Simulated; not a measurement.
# MnPd (P4/mmm) in the unnamed code: a series of runs

The runs below take MnPd through single point, equation of state, with HSE06.

Program: the unnamed code. These are calculated values, not measurements. Logs are shortened: lines on timing, memory, paths and dates and some standing lists are left out, and cuts for length are marked.

## (1) Starting point

The structure is tetragonal, space group P4/mmm (No. 123). Conventional cell: a = 2.877 Å, b = 2.877 Å, c = 3.585 Å, α = 90.00°, β = 90.00°, γ = 90.00°. Around Pd (site symmetry 4/mmm) lie 8 Mn at 2.71 Å and 4 Pd at 2.88 Å. Mn (site symmetry 4/mmm) is surrounded by 8 Pd at 2.71 Å and 4 Mn at 2.88 Å.

## (2) Single point, HSE06, collinear spin, ferromagnetic start, 13.95 Å³/atom (volume scaled by 0.94)

Input file input:

```
crystal:
  lattice:
    - [2.8182692348, 0.0, 0.0]
    - [0.0, 2.8182692348, 0.0]
    - [0.0, 0.0, 3.5118161997]
  atoms:
    - { symbol: Pd, position: [0.5, 0.5, 0.5] }
    - { symbol: Mn, position: [0.0, 0.0, 0.0], spin: 4.0 }
hamiltonian:
  xc: hse06
  pseudopotentials: { kind: paw }
magnetization:
  spin_polarized: true
kpoints:
  mp_grid: { grid: [6, 6, 4] }
scf:
  occupations: { method: fermi_dirac, width: 0.05 }
output:
  forces: true
  stress: true
  eigenvalues: true
  write_density: true
  write_potential: true
  elf: true
  volumetric_format: npy
```

Potentials or basis: unnamed-code PAW.

Output:

```text
[... 2 lines left out ...]
GPUs: using 1 of 1 available (devices: 1).
Engine: dft, x86_64-unknown-linux-gnu
Pseudopotentials: kind: paw
Pseudopotential: Pd, paw, valence charge 18, recommended cutoff 420 eV (normal), Pd.paw
Pseudopotential: Mn, paw, valence charge 15, recommended cutoff 420 eV (normal), Mn.paw
Functional definition: HSE06
  parameter a = 0.25
  parameter omega = 0.11/bohr
  exchange = pbe_x - a*pbe_x_sr(omega) + a*exact_x_sr(omega)
  correlation = pbe_c
device memory: the entry about to start is reckoned to put 0.9 GiB on a device that reports 59.2 GiB free (of which the cap on the GPU budget leaves the run 18.0 GiB)
GPU FFT provider: cuFFT
GPU libraries: cuBLAS 13.8.2, cuFFT 12.4.0, cuSOLVER 12.3.4
Crystal: 2 atoms, lattice volume = 27.893 Å³
Basis set: ecut = 420 eV, 543 PW (Γ), exchange–correlation on 40×40×48 points (8 copies of the dense FFT grid, shifted against one another)
Bands: 23, of which v1, the nominal top of the filled ones, is band 17 counted from 1 (16 counted from 0)
Symmetry: 16 space group operations
Space group: P4/mmm (ITA 123), of the structure as read, at distance tolerance 3.0e-5 Å
Magnetic group: BNS 123.339 (UNI 999), of the structure as read, at distance tolerance 3.0e-5 Å
k-points: 30 of 144
Non-local potential: Pd, projectors of the file, l = 0: 2, l = 1: 2, l = 2: 2, l = 3: 1
Non-local potential: Mn, projectors of the file, l = 0: 3, l = 1: 2, l = 2: 3, l = 3: 1
PAW form: soft (Blöchl's): semilocal exchange-correlation on the pseudo side does not see the compensation charge
PAW frozen core: Pd, regenerated for the run's functional, and the local potential with it (the file was generated under x = pbe(κ = 0.804, μ = 0.2195149727645171), c = pbe(β = 0.06672455060314922))
PAW frozen core: Mn, regenerated for the run's functional, and the local potential with it (the file was generated under x = pbe(κ = 0.804, μ = 0.2195149727645171), c = pbe(β = 0.06672455060314922))
PAW one-centre angular grid: Pd, 590 points (default); XC on 64 Gauss nodes
PAW one-centre angular grid: Mn, 590 points (default); XC on 64 Gauss nodes
Initial density: superposition of atomic densities (chi_scale 0.1, normalization cell)
Starting moments: Σ|m| = 4 μB on 1 of 2 sites
Initial wavefunctions: pseudopotential atomic-orbital guess
GPU buffer pool allocated for 9600 grid points (all kernels)
GPU transforms: local potential and band sums: pruned to the plane-wave sphere, on 20×20×24
Functional: x = pbe(κ = 0.804, μ = 0.2195149727645171), c = pbe(β = 0.06672455060314922), warm-up for x = pbe(κ = 0.804, μ = 0.2195149727645171) + 0.25 (exact − pbe) at short range (hse, ω = 0.20786987370883472 Å⁻¹), c = pbe(β = 0.06672455060314922); HSE06 as pw.x's `hse` composes it (authors' and Libxc's form: `xc: wpbeh`)
SCF iter   1: F=—  HF=-10878.381614 eV  |F-HF|=—  |Δ(HF+E_count)|=         —  Δρ=3.67e-1 (↑1.86e-1 ↓3.67e-1)  dr2=1.09e2  dr2_m=4.97e0  M=1.795 μB ∫|m|=1.867 μB  β_m=0.30  ethr=1.00e-1  ⟨swp⟩=5.5  Hψ=3976  notcnv=0
preconditioner: auto → none  [metal: Δε(μ)=0.033 eV  Ē_g=8.947 eV  σ=0.050 eV  W_gap=0.16  n_scr=6 (ndim 8)  ℏωp=29.0 eV  f_vac=0.000  D(μ)=2.81/eV (n_scr^D=36)  sad-step TF]
SCF iter   2: F=—  HF=-10873.762519 eV  |F-HF|=—  |Δ(HF+E_count)|=    4.62e0  Δρ=1.89e-1 (↑1.89e-1 ↓9.18e-2)  dr2=1.81e1  dr2_m=7.25e-1  M=2.895 μB ∫|m|=2.920 μB  β_m=0.30  ethr=1.00e-1  ⟨swp⟩=3.2  Hψ=3211  notcnv=0  defer=2
iter 3 solved again at ethr=1.99e-3 eV; its pass at ethr=5.47e-2 eV (dr2=6.55e-1 eV) is discarded
SCF iter   3: F=—  HF=-10871.675625 eV  |F-HF|=—  |Δ(HF+E_count)|=    2.09e0  Δρ=5.72e-2 (↑4.71e-2 ↓5.72e-2)  dr2=5.45e-1  dr2_m=5.15e-1  M=4.048 μB ∫|m|=4.056 μB  β_m=1.00  ethr=1.99e-3  ⟨swp⟩=4.0  Hψ=6084  notcnv=0  defer=2
eigensolver tolerance schedule: the retry pair's looser diagonalisation over-reported the residual by 0.20 of it (diagonalisation noise at 0.21 of the residual, at the tolerance the schedule requests for it); recorded, not acted on — ethr = c·dr2/N_el stays at c = 1.0e-1
SCF iter   4: F=—  HF=-10871.648975 eV  |F-HF|=—  |Δ(HF+E_count)|=   2.66e-2  Δρ=2.12e-2 (↑1.54e-2 ↓2.12e-2)  dr2=1.71e-1  dr2_m=2.81e-2  M=4.226 μB ∫|m|=4.255 μB  β_m=1.00  ethr=1.65e-3  ⟨swp⟩=2.9  Hψ=2895  notcnv=0  defer=2
SCF iter   5: F=—  HF=-10871.733865 eV  |F-HF|=—  |Δ(HF+E_count)|=   8.49e-2  Δρ=6.30e-3 (↑4.20e-3 ↓6.30e-3)  dr2=7.69e-3  dr2_m=3.62e-3  M=4.245 μB ∫|m|=4.290 μB  β_m=0.30  ethr=5.18e-4  ⟨swp⟩=3.4  Hψ=3299  notcnv=0  defer=7
Mixer restart at iter 5: flushing history
spin-set hold released at iteration 5 (site moments contracting): the magnetisation degrees of freedom join the quasi-Newton model from the next iteration; the mixer history was flushed
[... 37 lines left out ...]
Exchange kernel: α = 0.2500, screened, ω = 0.2079 Å⁻¹, Wigner–Seitz truncation, v(0) = 1031.8504 eV·Å³, q-mesh 6×6×4, nearest image of the exchange supercell L = 14.05 Å, pair-density grid 15×15×18, without the augmentation charges, whose exchange is taken in its separable form by FFT convolution over the k-point mesh (sized by the pseudopotential files, 20×20×24 at the most), smooth part of the exact exchange by density-matrix convolution in up to 1.88 GiB of GPU memory as planned if the GPU has room (build and FFT work areas not counted)
Frozen-core exchange: fock
SCF iter   1: F=—  HF=-10874.431844 eV  |F-HF|=—  |Δ(HF+E_count)|=         —  Δρ=2.30e-4 (↑2.30e-4 ↓1.30e-4)  dr2=8.34e-6  dr2_m=5.22e-6  M=4.597 μB ∫|m|=4.793 μB  β_m=0.30  ethr=6.96e-6  ⟨swp⟩=3.2  Hψ=3022  notcnv=0
preconditioner: auto → none  [metal: Δε(μ)=0.106 eV  Ē_g=11.897 eV  σ=0.050 eV  W_gap=0.46  n_scr=6 (ndim 8)  ℏωp=29.0 eV  f_vac=0.000  D(μ)=0.43/eV (n_scr^D=0)]
SCF iter   2: F=—  HF=-10874.431855 eV  |F-HF|=—  |Δ(HF+E_count)|=   1.11e-5  Δρ=1.40e-4 (↑1.40e-4 ↓1.20e-4)  dr2=3.76e-6  dr2_m=2.87e-6  M=4.597 μB ∫|m|=4.793 μB  β_m=0.48  ethr=2.15e-8  ⟨swp⟩=4.1  Hψ=3903  notcnv=0
SCF iter   3: F=—  HF=-10874.431857 eV  |F-HF|=—  |Δ(HF+E_count)|=   2.19e-6  Δρ=7.71e-5 (↑7.71e-5 ↓5.08e-5)  dr2=4.36e-6  dr2_m=2.10e-7  M=4.597 μB ∫|m|=4.793 μB  β_m=0.43  ethr=1.11e-8  ⟨swp⟩=3.3  Hψ=2982  notcnv=0  defer=2
SCF iter   4: F=—  HF=-10874.431856 eV  |F-HF|=—  |Δ(HF+E_count)|=   1.03e-6  Δρ=2.59e-5 (↑2.49e-5 ↓2.59e-5)  dr2=1.21e-7  dr2_m=1.14e-7  M=4.597 μB ∫|m|=4.793 μB  β_m=0.49  ethr=1.11e-8  ⟨swp⟩=3.1  Hψ=2552  notcnv=0  defer=2
SCF iter   5: F=—  HF=-10874.431856 eV  |F-HF|=—  |Δ(HF+E_count)|=   1.10e-7  Δρ=1.82e-5 (↑1.16e-5 ↓1.82e-5)  dr2=1.15e-7  dr2_m=3.19e-8  M=4.597 μB ∫|m|=4.793 μB  β_m=0.50  ethr=3.43e-10  ⟨swp⟩=4.1  Hψ=4124  notcnv=0  defer=3
SCF iter   6: F=-10874.431856 eV  HF=-10874.431856 eV  |F-HF|=5.38e-10  |Δ(HF+E_count)|=   1.07e-8  Δρ=3.75e-6 (↑2.91e-6 ↓3.75e-6)  dr2=1.71e-9  dr2_m=2.38e-9  M=4.597 μB ∫|m|=4.793 μB  ethr=3.35e-10  ⟨swp⟩=3.2  Hψ=2666  notcnv=0  defer=6
SCF 3 converged in 6 iterations: F = -10874.431856 eV  dr2 = 1.71e-9
  Residual-converged pass: ⟨swp⟩=3.1  Hψ=2819  notcnv=0  max |occ|·‖R‖ = 2.4e-6 eV (tolerance 2.4e-6 eV)  dr2=1.52e-9  dr2_m=2.35e-9  dr2_onsite=1.16e-9  max |Δocc| = 9.9e-11
hybrid outer 2: dexx = +1.011e-5 eV, tail = 4.69e-7 eV, Δε = 1.76e-2 eV (about 6.73e-4 eV left of the loop's levels)
GPU FFT provider: cuFFT
GPU libraries: cuBLAS 13.8.2, cuFFT 12.4.0, cuSOLVER 12.3.4
GPU buffer pool allocated for 9600 grid points (all kernels)
GPU transforms: local potential and band sums: pruned to the plane-wave sphere, on 20×20×24
Exchange kernel: α = 0.2500, screened, ω = 0.2079 Å⁻¹, Wigner–Seitz truncation, v(0) = 1031.8504 eV·Å³, q-mesh 6×6×4, nearest image of the exchange supercell L = 14.05 Å, pair-density grid 15×15×18, without the augmentation charges, whose exchange is taken in its separable form by FFT convolution over the k-point mesh (sized by the pseudopotential files, 20×20×24 at the most), smooth part of the exact exchange by density-matrix convolution in up to 1.88 GiB of GPU memory as planned if the GPU has room (build and FFT work areas not counted)
Frozen-core exchange: fock
[... 4 lines left out ...]
SCF 4 converged in 3 iterations: F = -10874.431858 eV  dr2 = 7.14e-10
  Residual-converged pass: ⟨swp⟩=2.4  Hψ=2141  notcnv=0  max |occ|·‖R‖ = 2.4e-6 eV (tolerance 2.4e-6 eV)  dr2=7.19e-10  dr2_m=1.75e-9  dr2_onsite=1.44e-9  max |Δocc| = 1.4e-12
hybrid outer 3: dexx = +1.780e-8 eV, tail = 8.01e-9 eV, Δε = 7.04e-4 eV (about 1.43e-4 eV left of the loop's levels), ΔF = 2.52e-29 eV/Å (tail 1.10e-29)
this state was not tested for a lower state beside it, because the functional holds exact exchange (a hybrid, or Hartree-Fock), whose exchange loop this test does not read (fock_operator); the stability check (scf.self_checks: high) cannot read this state: a pseudopotential is PAW: the check reads norm-conserving sets alone
hybrid SCF converged: 3 outer / 15 inner (+14 warm-up), last move |dexx| = 1.78e-8 eV, tail = 8.01e-9 eV
Magnetization: 4.5972 μB (18.7986 up, 14.2014 down)
Absolute magnetization: 4.7938 μB (∫|ρ↑−ρ↓|, with the PAW one-centre terms)
Spin contamination: 0.1447 ħ² per cell (⟨S²⟩ above its minimum at these occupations)
Per-site moments (μB) at R_I (Å): [(0.313058937028005, 1.0956153750708506), (4.2313614907413895, 1.0956153750708506)]
Free energy (F): -10874.431858 eV
Frozen-core exchange: fock
Harris-Foulkes:  -10874.431858 eV  (|F-HF|=7.49e-10)
Internal energy: -10874.428264 eV  (E = F + TS)
E sigma→0 (E₀):  -10874.430061 eV
Entropy (-TS):   -0.003594 eV (-1.797 meV/atom)
Fermi energy:    19.086678 eV
--- Per-component energies (eV) ---
  E_band       = -435.012017
  E_kinetic    = 818.983901
  E_local      = -3553.316683  (includes V_loc(G=0)·N_el)
  E_nonlocal   = 467.768572
  E_hartree    = 1459.296871
  E_xc         = -226.342447
  E_vxc        = -283.722430  (∫ρ·V_xc dr)
  E_exx        = -137.669036  (= α·E_x^exact, valence–valence)
  E_paw        = -4978.066883  (= ΣΔE_a)
  E_vpaw       = -527.982118  (= ΣTr[D̂ρ^β])
  E_aug_tail   = 0.000232  (compensation charges beyond the density's cutoff)
  E_ewald      = -4724.330289
  E_core_change = -0.752502  (= ΣΔE_core)
  E_smearing   = -0.003594  (= −TS)
  E_closure    = -0.000001  (closes the sum)
  Σ components = -10874.431858   (vs F -10874.431858, Δ=0.00e0)
--- Forces (eV/Å), atoms counted from 1 ---
  atom   1  Pd     0.00000000    -0.00000000    -0.00000000
  atom   2  Mn    -0.00000000     0.00000000    -0.00000000
  max |Σ_I F_I| component: 5.60e-29 eV/Å
--- Stress (GPa, compression-positive) ---
       19.403265      -0.000000      -0.000000
       -0.000000      19.403265      -0.000000
       -0.000000      -0.000000      10.884768
  P = ⅓ Tr σ = 16.5638 GPa (165.638 kbar)
--- Band table (eV; the first three rows and the last of 60) ---
  k-point 0 ↑: bands = ["-70.8760", "-68.5547", "-35.9813", "-35.9049", "-35.9049", "-35.2613", "-35.1436", "-35.1436", "9.2949", "11.2302", "11.4760", "13.5759", "13.5759", "14.3977", "14.5677", "15.5272", "16.6393", "16.8680", "16.8680", "23.1245", "30.2703", "30.2703", "31.0127"]
  k-point 1 ↑: bands = ["-70.8753", "-68.5552", "-35.9545", "-35.8956", "-35.8956", "-35.3011", "-35.1531", "-35.1531", "10.2662", "11.6518", "11.8512", "13.8700", "13.8700", "13.9085", "14.7413", "15.2805", "16.1624", "16.1624", "16.4340", "19.7248", "31.9788", "31.9788", "34.5479"]
  k-point 2 ↑: bands = ["-70.8744", "-68.5557", "-35.9234", "-35.8859", "-35.8859", "-35.3440", "-35.1626", "-35.1626", "11.9367", "12.0621", "12.7843", "12.8634", "14.5142", "14.5142", "14.9711", "15.1480", "15.1480", "15.3683", "16.1710", "16.1730", "34.9232", "35.9075", "35.9075"]
  k-point 29 ↓: bands = ["-70.4290", "-62.7328", "-34.9002", "-34.9002", "-34.8287", "-29.7428", "-29.7428", "-29.6164", "12.6805", "13.4452", "13.4452", "16.6113", "17.8405", "18.2318", "18.9162", "18.9162", "23.2129", "24.3222", "28.1464", "28.1464", "28.9830", "28.9830", "29.7023"]
```

Run time: 35 s. Hardware: 1 × NVIDIA H100 80GB HBM3 with 2 threads of AMD EPYC 7R13 (Zen 3), shared host; peak memory 1.7 GiB.

Results:

| Property | Result |
| --- | --- |
| Free energy | -10874.4319 eV |
| Pressure | 16.6 GPa |
| Band gap on the k mesh | none (metal or under the smearing width) |
| Net moment | 4.60 μB per cell |
| Absolute moment | 4.79 μB per cell |
| Site moments | Pd +0.31; Mn +4.23 μB |

Caveat: the k mesh is coarse (spacing up to 0.45 Å⁻¹), so the values aren't converged, least of all with exact exchange; the magnetic or orbital state may not be the lowest; the pressure holds a Pulay correction of +0.3 GPa for the finite cutoff; the PAW data sets come from PBE, with cores solved anew for the run's functional, which leaves a small shift of forces and pressure; the thresholds are loose for stress.

## (3) Single point, HSE06, collinear spin, ferromagnetic start, 14.24 Å³/atom (volume scaled by 0.96)

Changes to input since step 2:

```diff
@@ -2,5 +2,5 @@
   lattice:
-    - [2.8182692348, 0.0, 0.0]
-    - [0.0, 2.8182692348, 0.0]
-    - [0.0, 0.0, 3.5118161997]
+    - [2.8381168551, 0.0, 0.0]
+    - [0.0, 2.8381168551, 0.0]
+    - [0.0, 0.0, 3.5365481146]
   atoms:
@@ -21,5 +21 @@
   eigenvalues: true
-  write_density: true
-  write_potential: true
-  elf: true
-  volumetric_format: npy
```

Potentials or basis: unnamed-code PAW.

Run time: 59 s. Hardware: 1 × NVIDIA H100 80GB HBM3 with 2 threads of AMD EPYC 7R13 (Zen 3), shared host; peak memory 1.8 GiB.

The run converged. Its results:

* Free energy: -10874.4854 eV
* Pressure: 12.4 GPa
* Band gap on the k mesh: none (metal or under the smearing width)
* Net moment: 4.60 μB per cell
* Absolute moment: 4.81 μB per cell
* Site moments: Pd +0.30; Mn +4.25 μB

Caveat: the k mesh is coarse (spacing up to 0.44 Å⁻¹), so the values aren't converged, least of all with exact exchange; the magnetic or orbital state may not be the lowest; the pressure holds a Pulay correction of +0.3 GPa for the finite cutoff; the PAW data sets come from PBE, with cores solved anew for the run's functional, which leaves a small shift of forces and pressure; the thresholds are loose for stress.

## (4) Single point, HSE06, collinear spin, ferromagnetic start, 14.54 Å³/atom (volume scaled by 0.98)

Changes to input since step 3:

```diff
@@ -2,5 +2,5 @@
   lattice:
-    - [2.8381168551, 0.0, 0.0]
-    - [0.0, 2.8381168551, 0.0]
-    - [0.0, 0.0, 3.5365481146]
+    - [2.8576906934, 0.0, 0.0]
+    - [0.0, 2.8576906934, 0.0]
+    - [0.0, 0.0, 3.5609388723]
   atoms:
```

Wall time 48 s (1 × NVIDIA H100 80GB HBM3 with 2 threads of AMD EPYC 7R13 (Zen 3), shared host); peak memory 1.9 GiB.

It converged, with:

- Free energy: -10874.5246 eV
- Pressure: 8.8 GPa
- Band gap on the k mesh: none (metal or under the smearing width)
- Net moment: 4.60 μB per cell
- Absolute moment: 4.82 μB per cell
- Site moments: Pd +0.29; Mn +4.28 μB

Caveat: the k mesh is coarse (spacing up to 0.44 Å⁻¹), so the values aren't converged, least of all with exact exchange; the magnetic or orbital state may not be the lowest; the pressure holds a Pulay correction of +0.3 GPa for the finite cutoff; the PAW data sets come from PBE, with cores solved anew for the run's functional, which leaves a small shift of forces and pressure; the thresholds are loose for stress.

## (5) Single point, HSE06, collinear spin, ferromagnetic start, 14.84 Å³/atom

Changes to input since step 4:

```diff
@@ -2,5 +2,5 @@
   lattice:
-    - [2.8576906934, 0.0, 0.0]
-    - [0.0, 2.8576906934, 0.0]
-    - [0.0, 0.0, 3.5609388723]
+    - [2.877, 0.0, 0.0]
+    - [0.0, 2.877, 0.0]
+    - [0.0, 0.0, 3.585]
   atoms:
@@ -21 +21,5 @@
   eigenvalues: true
+  write_density: true
+  write_potential: true
+  elf: true
+  volumetric_format: npy
```

It took 41 s on 1 × NVIDIA H100 80GB HBM3 with 2 threads of AMD EPYC 7R13 (Zen 3), shared host; peak memory 1.9 GiB.

The run converged. Its results:

- Free energy: -10874.5513 eV
- Pressure: 5.7 GPa
- Band gap on the k mesh: none (metal or under the smearing width)
- Net moment: 4.63 μB per cell
- Absolute moment: 4.84 μB per cell
- Site moments: Pd +0.29; Mn +4.30 μB

Caveat: the k mesh is coarse (spacing up to 0.44 Å⁻¹), so the values aren't converged, least of all with exact exchange; the magnetic or orbital state may not be the lowest; the PAW data sets come from PBE, with cores solved anew for the run's functional, which leaves a small shift of forces and pressure; the thresholds are loose for stress.

## (6) Single point, HSE06, collinear spin, ferromagnetic start, 15.13 Å³/atom (volume scaled by 1.02)

Changes to input since step 5:

```diff
@@ -2,5 +2,5 @@
   lattice:
-    - [2.877, 0.0, 0.0]
-    - [0.0, 2.877, 0.0]
-    - [0.0, 0.0, 3.585]
+    - [2.8960535354, 0.0, 0.0]
+    - [0.0, 2.8960535354, 0.0]
+    - [0.0, 0.0, 3.6087424138]
   atoms:
@@ -21,5 +21 @@
   eigenvalues: true
-  write_density: true
-  write_potential: true
-  elf: true
-  volumetric_format: npy
```

Potentials or basis: unnamed-code PAW.

Run time: 36 s. Hardware: 1 × NVIDIA H100 80GB HBM3 with 2 threads of AMD EPYC 7R13 (Zen 3), shared host; peak memory 1.9 GiB.

It converged, with:

- Free energy: -10874.5677 eV
- Pressure: 3.3 GPa
- Band gap on the k mesh: none (metal or under the smearing width)
- Net moment: 4.70 μB per cell
- Absolute moment: 4.88 μB per cell
- Site moments: Pd +0.29; Mn +4.35 μB

Caveat: the k mesh is coarse (spacing up to 0.44 Å⁻¹), so the values aren't converged, least of all with exact exchange; the magnetic or orbital state may not be the lowest; the PAW data sets come from PBE, with cores solved anew for the run's functional, which leaves a small shift of forces and pressure; the thresholds are loose for stress.

## (7) Single point, HSE06, collinear spin, ferromagnetic start, 15.43 Å³/atom (volume scaled by 1.04)

Changes to input since step 6:

```diff
@@ -2,5 +2,5 @@
   lattice:
-    - [2.8960535354, 0.0, 0.0]
-    - [0.0, 2.8960535354, 0.0]
-    - [0.0, 0.0, 3.6087424138]
+    - [2.9148596048, 0.0, 0.0]
+    - [0.0, 2.9148596048, 0.0]
+    - [0.0, 0.0, 3.6321764627]
   atoms:
```

Run time: 43 s. Hardware: 1 × NVIDIA H100 80GB HBM3 with 2 threads of AMD EPYC 7R13 (Zen 3), shared host; peak memory 1.9 GiB.

It converged, with:

- Free energy: -10874.5768 eV
- Pressure: 1.4 GPa
- Band gap on the k mesh: none (metal or under the smearing width)
- Net moment: 4.80 μB per cell
- Absolute moment: 4.92 μB per cell
- Site moments: Pd +0.30; Mn +4.40 μB

Caveat: the k mesh is coarse (spacing up to 0.43 Å⁻¹), so the values aren't converged, least of all with exact exchange; the magnetic or orbital state may not be the lowest; the PAW data sets come from PBE, with cores solved anew for the run's functional, which leaves a small shift of forces and pressure; the thresholds are loose for stress.

## (8) Single point, HSE06, collinear spin, ferromagnetic start, 15.73 Å³/atom (volume scaled by 1.06)

Changes to input since step 7:

```diff
@@ -2,5 +2,5 @@
   lattice:
-    - [2.9148596048, 0.0, 0.0]
-    - [0.0, 2.9148596048, 0.0]
-    - [0.0, 0.0, 3.6321764627]
+    - [2.9334260901, 0.0, 0.0]
+    - [0.0, 2.9334260901, 0.0]
+    - [0.0, 0.0, 3.6553119684]
   atoms:
```

Run time: 47 s. Hardware: 1 × NVIDIA H100 80GB HBM3 with 2 threads of AMD EPYC 7R13 (Zen 3), shared host; peak memory 1.9 GiB.

Results (log left out):

- Free energy: -10874.5779 eV
- Pressure: -0.9 GPa
- Band gap on the k mesh: none (metal or under the smearing width)
- Net moment: 4.82 μB per cell
- Absolute moment: 4.94 μB per cell
- Site moments: Pd +0.30; Mn +4.42 μB

Caveat: the k mesh is coarse (spacing up to 0.43 Å⁻¹), so the values aren't converged, least of all with exact exchange; the magnetic or orbital state may not be the lowest; the PAW data sets come from PBE, with cores solved anew for the run's functional, which leaves a small shift of forces and pressure; the thresholds are loose for stress.

## (9) Equation of state, HSE06, collinear spin, ferromagnetic start

Potentials or basis: unnamed-code PAW.

This step only gathers the single runs of the series.

What came out:

```
Equilibrium volume                        : 15.66 Å³/atom (rough: see the caveat)
Bulk modulus at fixed shape and positions : 82 GPa (rough)
```

Energy against volume, from the lowest point:
| volume (Å³/atom) | energy (meV/atom) |
| --- | --- |
| 13.947 | 73.01 |
| 14.243 | 46.22 |
| 14.540 | 26.65 |
| 14.837 | 13.29 |
| 15.133 | 5.12 |
| 15.430 | 0.56 |
| 15.727 | 0.00 |

Caveat: the k mesh is coarse (spacing up to 0.44 Å⁻¹), so the values aren't converged, least of all with exact exchange; the magnetic or orbital state may not be the lowest; the fit is doubtful: noisy points or a state that changes with volume; the cell was scaled at fixed shape and fractional positions, which overstates the stiffness of a crystal with free parameters, most of all of layers and chains; the PAW data sets were made with another functional, which shifts forces and pressure a little.
